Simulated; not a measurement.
The following input was run with an electronic-structure code.

```yaml
crystal:
  lattice:
    - [-1.9750285596, 1.9750285596, 6.3954343597]
    - [1.9750285596, -1.9750285596, 6.3954343597]
    - [1.9750285596, 1.9750285596, -6.3954343597]
  atoms:
    - { symbol: Ba, position: [0.0, 0.0, 0.0] }
    - { symbol: P, position: [0.65093222, 0.65093222, 0.0] }
    - { symbol: P, position: [0.34906778, 0.34906778, 0.0] }
    - { symbol: Rh, position: [0.75, 0.25, 0.5] }
    - { symbol: Rh, position: [0.25, 0.75, 0.5] }
basis:
  ecutwfc: 420
kpoints:
  mp_grid: { grid: [12, 12, 12] }
hamiltonian:
  xc: pbesol
scf:
  occupations: { method: gaussian, width: 0.1 }
output:
  forces: true
  stress: true
  eigenvalues: true
  write_density: true
  write_potential: true
  elf: true
  volumetric_format: npy
relax:
  adjacent_minimum: "off"
  f_tol: 0.01
  max_steps: 80
  cell: { stress_tol: 0.05 }
```

Run as
```bash
dft run input.yaml --threads 2 --pin off --max-ram 5120MiB --backend cpu --events-out ev --progress --plain --runs-dir out
```

Level of theory: DFT PBEsol, scalar-relativistic, plane waves, PAW.

From the run's log, abridged:

```
Pseudopotentials: kind: paw
Pseudopotential: Ba, paw, valence charge 10, recommended cutoff 420 eV (normal)
Pseudopotential: P, paw, valence charge 5, recommended cutoff 420 eV (normal)
Pseudopotential: Rh, paw, valence charge 17, recommended cutoff 420 eV (normal)
Functional definition: PBEsol
Crystal: 5 atoms, lattice volume = 99.788 Å³
Basis set: ecut = 420 eV, 1977 PW (Γ), FFT grids on a1−a2, a2, a1+a3, exchange–correlation on 80×96×54 points (8 copies of the dense FFT grid, shifted against one another)
Bands: 33, of which v1, the nominal top of the filled ones, is band 27 counted from 1 (26 counted from 0)
Symmetry: 16 space group operations
Space group: I4/mmm (ITA 139), of the structure as read, at distance tolerance 4.6e-5 Å
k-points: 163 of 1728
Initial density: superposition of atomic densities (neutral atoms: chi_scale 0, normalization atom), corrected by the library's trained network
Initial wavefunctions: pseudopotential atomic-orbital guess
Functional: x = pbesol(κ = 0.804, μ = 0.12345679), c = pbesol(β = 0.046)
SCF iter   1: F=—  HF=-20025.321731 eV  |F-HF|=—  |Δ(HF+E_count)|=         —  Δρ=6.60e-3  dr2=6.57e-2  ethr=1.77e-3  ⟨swp⟩=7.9  Hψ=25879  notcnv=0
SCF iter   2: F=—  HF=-20025.312772 eV  |F-HF|=—  |Δ(HF+E_count)|=   8.96e-3  Δρ=2.76e-3  dr2=1.47e-2  ethr=1.22e-4  ⟨swp⟩=2.0  Hψ=10276  notcnv=0  defer=2
SCF iter   3: F=—  HF=-20025.310791 eV  |F-HF|=—  |Δ(HF+E_count)|=   1.98e-3  Δρ=7.22e-4  dr2=7.51e-4  ethr=2.72e-5  ⟨swp⟩=2.1  Hψ=7195  notcnv=0  defer=2
SCF iter   4: F=—  HF=-20025.310727 eV  |F-HF|=—  |Δ(HF+E_count)|=   6.34e-5  Δρ=1.76e-4  dr2=1.29e-4  ethr=1.39e-6  ⟨swp⟩=2.1  Hψ=7745  notcnv=0  defer=2
SCF iter   5: F=—  HF=-20025.310713 eV  |F-HF|=—  |Δ(HF+E_count)|=   1.48e-5  Δρ=6.32e-5  dr2=9.57e-6  ethr=2.39e-7  ⟨swp⟩=2.1  Hψ=8439  notcnv=0  defer=2
SCF iter   6: F=—  HF=-20025.310712 eV  |F-HF|=—  |Δ(HF+E_count)|=   6.18e-7  Δρ=1.61e-5  dr2=3.05e-7  ethr=1.77e-8  ⟨swp⟩=2.0  Hψ=7327  notcnv=0  defer=2
SCF iter   7: F=-20025.310712 eV  HF=-20025.310712 eV  |F-HF|=7.26e-9  |Δ(HF+E_count)|=   6.20e-8  Δρ=3.77e-6  dr2=1.79e-8  ethr=1.85e-10  ⟨swp⟩=15.4  Hψ=50830  notcnv=0
SCF 1 converged in 7 iterations: F = -20025.310712 eV  dr2 = 1.79e-8
  Residual-converged pass: ⟨swp⟩=1.0  Hψ=6032  notcnv=0  max |occ|·‖R‖ = 7.0e-9 eV (tolerance 1.0e-8 eV) dr2=1.79e-8  dr2_onsite=7.89e-10  max |Δocc| = 1.1e-10
relax step   1: F+E_penalty+E_count = -20025.31071183 eV  Δ(F+E_penalty+E_count) = +0.000e0 eV  max|allowed force component| = 6.044e-2 eV/Å  Δτ_max = 0.0000 Å  P = -3.339 GPa  Ω = 99.788 Å³  (7 SCF iters, dr2 threshold 1.00e-7 eV, accepted)
Crystal: 5 atoms, lattice volume = 94.036 Å³
Basis set: ecut = 420 eV, 1889 PW (Γ), FFT grids on a1−a2, a2, a1+a3, exchange–correlation on 80×96×54 points (8 copies of the dense FFT grid, shifted against one another)
Initial density: handed on by an earlier stage of this run
Initial wavefunctions: those handed on with the density
SCF iter   1: F=—  HF=-20025.423007 eV  |F-HF|=—  |Δ(HF+E_count)|=         —  Δρ=1.53e-2  dr2=5.70e-1  ethr=1.05e-3  ⟨swp⟩=1.5  Hψ=29090  notcnv=0
SCF iter   2: F=—  HF=-20025.366119 eV  |F-HF|=—  |Δ(HF+E_count)|=   5.69e-2  Δρ=6.42e-3  dr2=1.47e-1  ethr=1.05e-3  ⟨swp⟩=2.0  Hψ=6271  notcnv=0
SCF iter   3: F=—  HF=-20025.347378 eV  |F-HF|=—  |Δ(HF+E_count)|=   1.87e-2  Δρ=1.83e-3  dr2=9.81e-3  ethr=2.73e-4  ⟨swp⟩=1.8  Hψ=6019  notcnv=0
SCF iter   4: F=—  HF=-20025.345244 eV  |F-HF|=—  |Δ(HF+E_count)|=   2.13e-3  Δρ=6.32e-4  dr2=8.76e-4  ethr=1.82e-5  ⟨swp⟩=2.1  Hψ=9755  notcnv=0
SCF iter   5: F=—  HF=-20025.345108 eV  |F-HF|=—  |Δ(HF+E_count)|=   1.36e-4  Δρ=1.88e-4  dr2=5.11e-5  ethr=1.62e-6  ⟨swp⟩=2.0  Hψ=6538  notcnv=0
SCF iter   6: F=—  HF=-20025.345094 eV  |F-HF|=—  |Δ(HF+E_count)|=   1.46e-5  Δρ=4.98e-5  dr2=2.52e-6  ethr=9.46e-8  ⟨swp⟩=2.0  Hψ=9292  notcnv=0
SCF iter   7: F=-20025.345093 eV  HF=-20025.345093 eV  |F-HF|=5.43e-8  |Δ(HF+E_count)|=   4.00e-7  Δρ=1.56e-5  dr2=1.55e-7  ethr=9.26e-10  ⟨swp⟩=15.5  Hψ=54646  notcnv=0
SCF 2 converged in 7 iterations: F = -20025.345093 eV  dr2 = 1.55e-7
  Residual-converged pass: ⟨swp⟩=1.3  Hψ=6100  notcnv=0  max |occ|·‖R‖ = 7.1e-9 eV (tolerance 1.0e-8 eV) dr2=1.55e-7  dr2_onsite=1.21e-8  max |Δocc| = 1.6e-10
relax step   2: F+E_penalty+E_count = -20025.34509329 eV  Δ(F+E_penalty+E_count) = -3.438e-2 eV  max|allowed force component| = 2.052e-1 eV/Å  Δτ_max = 0.0657 Å  P = +1.314 GPa  Ω = 94.036 Å³  energy of the carried Pulay correction = +1.575e-3 eV  (7 SCF iters, dr2 threshold 5.00e-7 eV, accepted)
Crystal: 5 atoms, lattice volume = 95.969 Å³
Basis set: ecut = 420 eV, 1897 PW (Γ), FFT grids on a1−a2, a2, a1+a3, exchange–correlation on 80×96×54 points (8 copies of the dense FFT grid, shifted against one another)
SCF iter   1: F=—  HF=-20025.366755 eV  |F-HF|=—  |Δ(HF+E_count)|=         —  Δρ=5.89e-3  dr2=7.62e-2  ethr=1.38e-4  ⟨swp⟩=1.3  Hψ=28481  notcnv=0
SCF iter   2: F=—  HF=-20025.359558 eV  |F-HF|=—  |Δ(HF+E_count)|=   7.20e-3  Δρ=2.32e-3  dr2=1.94e-2  ethr=1.38e-4  ⟨swp⟩=1.1  Hψ=5389  notcnv=0
SCF iter   3: F=—  HF=-20025.357097 eV  |F-HF|=—  |Δ(HF+E_count)|=   2.46e-3  Δρ=6.41e-4  dr2=1.71e-3  ethr=3.59e-5  ⟨swp⟩=1.6  Hψ=6022  notcnv=0
SCF iter   4: F=—  HF=-20025.356740 eV  |F-HF|=—  |Δ(HF+E_count)|=   3.56e-4  Δρ=1.62e-4  dr2=6.63e-5  ethr=3.17e-6  ⟨swp⟩=2.0  Hψ=9378  notcnv=0
SCF iter   5: F=—  HF=-20025.356725 eV  |F-HF|=—  |Δ(HF+E_count)|=   1.49e-5  Δρ=4.30e-5  dr2=2.45e-6  ethr=1.23e-7  ⟨swp⟩=2.1  Hψ=8389  notcnv=0
SCF iter   6: F=-20025.356725 eV  HF=-20025.356725 eV  |F-HF|=6.18e-8  |Δ(HF+E_count)|=   5.33e-7  Δρ=1.26e-5  dr2=1.76e-7  ethr=9.26e-10  ⟨swp⟩=14.6  Hψ=55446  notcnv=0
SCF 3 converged in 6 iterations: F = -20025.356725 eV  dr2 = 1.76e-7
  Residual-converged pass: ⟨swp⟩=1.3  Hψ=6081  notcnv=0  max |occ|·‖R‖ = 7.1e-9 eV (tolerance 1.0e-8 eV) dr2=1.76e-7  dr2_onsite=1.14e-8  max |Δocc| = 2.5e-10
relax step   3: F+E_penalty+E_count = -20025.35672484 eV  Δ(F+E_penalty+E_count) = -1.163e-2 eV  max|allowed force component| = 9.484e-3 eV/Å  Δτ_max = 0.0285 Å  P = -0.185 GPa  Ω = 95.969 Å³  energy of the carried Pulay correction = +1.035e-3 eV  (6 SCF iters, dr2 threshold 5.00e-7 eV, accepted)
Crystal: 5 atoms, lattice volume = 95.810 Å³
SCF iter   1: F=—  HF=-20025.356927 eV  |F-HF|=—  |Δ(HF+E_count)|=         —  Δρ=4.46e-4  dr2=4.79e-4  ethr=8.52e-7  ⟨swp⟩=2.7  Hψ=26867  notcnv=0
SCF iter   2: F=—  HF=-20025.356889 eV  |F-HF|=—  |Δ(HF+E_count)|=   3.85e-5  Δρ=1.69e-4  dr2=1.12e-4  ethr=8.52e-7  ⟨swp⟩=1.0  Hψ=5379  notcnv=0
SCF iter   3: F=—  HF=-20025.356874 eV  |F-HF|=—  |Δ(HF+E_count)|=   1.50e-5  Δρ=5.07e-5  dr2=1.16e-5  ethr=2.08e-7  ⟨swp⟩=1.2  Hψ=5417  notcnv=0
SCF iter   4: F=—  HF=-20025.356864 eV  |F-HF|=—  |Δ(HF+E_count)|=   9.51e-6  Δρ=1.37e-5  dr2=3.82e-7  ethr=2.15e-8  ⟨swp⟩=2.0  Hψ=9730  notcnv=0
SCF iter   5: F=-20025.356864 eV  HF=-20025.356864 eV  |F-HF|=3.12e-8  |Δ(HF+E_count)|=   1.04e-7  Δρ=5.23e-6  dr2=3.88e-8  ethr=7.07e-10  ⟨swp⟩=2.0  Hψ=8212  notcnv=0
SCF iter   6: F=-20025.356864 eV  HF=-20025.356864 eV  |F-HF|=1.05e-9  |Δ(HF+E_count)|=   5.73e-9  Δρ=1.22e-6  dr2=1.91e-9  ethr=7.19e-11  ⟨swp⟩=10.5  Hψ=45709  notcnv=0
SCF 4 converged in 6 iterations: F = -20025.356864 eV  dr2 = 1.91e-9
relax step   4: F+E_penalty+E_count = -20025.35686393 eV  Δ(F+E_penalty+E_count) = -1.391e-4 eV  max|allowed force component| = 3.483e-3 eV/Å  Δτ_max = 0.0010 Å  P = -0.019 GPa  Ω = 95.810 Å³  energy of the carried Pulay correction = +1.079e-3 eV  (6 SCF iters, dr2 threshold 1.09e-7 eV, accepted)
Initial wavefunctions: pseudopotential atomic-orbital guess (no wavefunctions were taken with the density)
SCF iter   1: F=—  HF=-20025.355887 eV  |F-HF|=—  |Δ(HF+E_count)|=         —  Δρ=5.68e-5  dr2=4.43e-7  ethr=9.35e-7  ⟨swp⟩=3.5  Hψ=41417  notcnv=0
SCF iter   2: F=—  HF=-20025.355886 eV  |F-HF|=—  |Δ(HF+E_count)|=   1.50e-6  Δρ=2.85e-5  dr2=9.38e-8  ethr=8.21e-10  ⟨swp⟩=3.6  Hψ=11532  notcnv=0
SCF iter   3: F=—  HF=-20025.355886 eV  |F-HF|=—  |Δ(HF+E_count)|=   1.37e-7  Δρ=4.24e-6  dr2=2.54e-9  ethr=1.74e-10  ⟨swp⟩=2.7  Hψ=10020  notcnv=0
SCF iter   4: F=—  HF=-20025.355886 eV  |F-HF|=—  |Δ(HF+E_count)|=   4.10e-9  Δρ=3.67e-7  dr2=1.76e-10  ethr=4.70e-12  ⟨swp⟩=2.3  Hψ=9864  notcnv=0
SCF iter   5: F=-20025.355886 eV  HF=-20025.355886 eV  |F-HF|=2.55e-11  |Δ(HF+E_count)|=  1.82e-11  Δρ=8.60e-8  dr2=2.87e-11  ethr=1.00e-12  ⟨swp⟩=1.2  Hψ=5434  notcnv=0
SCF iter   6: F=-20025.355886 eV  HF=-20025.355886 eV  |F-HF|=0.00e0  |Δ(HF+E_count)|=  1.46e-11  Δρ=2.84e-8  dr2=1.65e-12  ethr=1.00e-12  ⟨swp⟩=8.0  Hψ=34029  notcnv=0
SCF 5 converged in 6 iterations: F = -20025.355886 eV  dr2 = 1.65e-12
SCF converged after 6 iterations
Free energy (F): -20025.355886 eV
Harris-Foulkes:  -20025.355886 eV  (|F-HF|=0.00e0)
Internal energy: -20025.341749 eV  (E = F + TS)
E sigma→0 (E₀):  -20025.348817 eV
Entropy (-TS):   -0.014137 eV (-2.827 meV/atom)
Fermi energy:    13.923113 eV
--- Per-component energies (eV) ---
  E_band       = -411.298498
  E_kinetic    = 1466.868785
  E_local      = -6598.503552  (includes V_loc(G=0)·N_el)
  E_nonlocal   = 838.244183
  E_hartree    = 2649.374288
  E_xc         = -734.813451
  E_vxc        = -819.260590  (∫ρ·V_xc dr)
  E_paw        = -13297.529940  (= ΣΔE_a)
  E_vpaw       = -597.397686  (= ΣTr[D̂ρ^β])
  E_aug_tail   = 0.001678  (compensation charges beyond the density's cutoff)
  E_ewald      = -4349.779765
  E_core_change = 0.796025  (= ΣΔE_core)
  E_smearing   = -0.014137  (= −TS)
--- Forces (eV/Å), atoms counted from 1 ---
  atom   1  Ba     0.00000000     0.00000000     0.00000000
  atom   2  P      0.00000000     0.00000000     0.00309785
  atom   3  P      0.00000000     0.00000000    -0.00309785
  atom   4  Rh     0.00000000     0.00000000     0.00000000
  atom   5  Rh     0.00000000     0.00000000     0.00000000
--- Stress (GPa, compression-positive) ---
       -0.014486       0.000000       0.000000
        0.000000      -0.014486       0.000000
        0.000000       0.000000      -0.038340
  P = ⅓ Tr σ = -0.0224 GPa (-0.224 kbar)
--- Band table (eV; the first three rows and the last of 163) ---
  k-point 0: bands = ["-65.3302", "-65.2745", "-33.4659", "-33.4659", "-33.1854", "-33.1854", "-33.1762", "-33.1079", "-14.0132", "0.3229", "1.0443", "1.0443", "1.2986", "2.8615", "7.3556", "8.0796", "8.0796", "8.3295", "8.3728", "9.9991", "9.9991", "11.3292", "11.5317", "12.3459", "12.8898", "12.8898", "13.7813", "14.0647", "15.7695", "16.2125", "16.2125", "16.3805", "17.8395"]
  k-point 1: bands = ["-65.3283", "-65.2764", "-33.4686", "-33.4455", "-33.2073", "-33.1835", "-33.1739", "-33.1101", "-14.0028", "0.3673", "0.7962", "0.9880", "1.5902", "2.8481", "7.5157", "7.9207", "8.1774", "8.3698", "8.4981", "9.8077", "10.0594", "11.2725", "11.5871", "12.1856", "12.5364", "12.6735", "13.9102", "14.1164", "15.5172", "15.8916", "16.3667", "16.7451", "18.0678"]
  k-point 2: bands = ["-65.3232", "-65.2815", "-33.4761", "-33.3896", "-33.2668", "-33.1783", "-33.1674", "-33.1161", "-13.9745", "0.4865", "0.5182", "0.8389", "1.9984", "2.8137", "7.5264", "8.0480", "8.4449", "8.4550", "8.8557", "9.2587", "10.1122", "11.1225", "11.6110", "11.8058", "11.9183", "12.2351", "14.0642", "14.1722", "14.7837", "15.8380", "16.7993", "17.0879", "18.2224"]
  k-point 162: bands = ["-65.3302", "-65.2745", "-33.4659", "-33.4659", "-33.1854", "-33.1854", "-33.1762", "-33.1079", "-14.0120", "-0.0536", "1.0510", "1.0510", "2.3152", "2.3182", "7.3120", "7.9495", "7.9495", "8.1503", "8.3307", "10.0679", "10.0679", "11.1142", "12.3552", "12.6053", "13.2364", "13.2536", "13.2536", "13.7813", "14.8501", "16.0157", "16.0157", "17.9087", "17.9763"]
--- Relaxed structure (4 steps of the walk, 4 accepted, 1 SCFs on fresh bases) ---
  F+E_penalty+E_count = -20025.35588597 eV   max|allowed force component| = 3.098e-3 eV/Å   (the final SCF, on the basis selected at the relaxed cell)
  cell:  # Å, volume = 95.8098 Å³
    - [-1.95410448, 1.95410448, 6.27269643]
    - [1.95410448, -1.95410448, 6.27269643]
    - [1.95410448, 1.95410448, -6.27269643]
  atoms:
    - { symbol: Ba, position: [0.0, 0.0, 0.0] }
    - { symbol: P, position: [0.64794183, 0.64794183, 0.0] }
    - { symbol: P, position: [0.35205816, 0.35205816, 0.0] }
    - { symbol: Rh, position: [0.74999999, 0.25, 0.5] }
    - { symbol: Rh, position: [0.25, 0.74999999, 0.5] }
```

The relaxation met its thresholds.

It took 120 s on 2 threads of Arm Neoverse V1 (shared host), peak memory 0.72 GiB.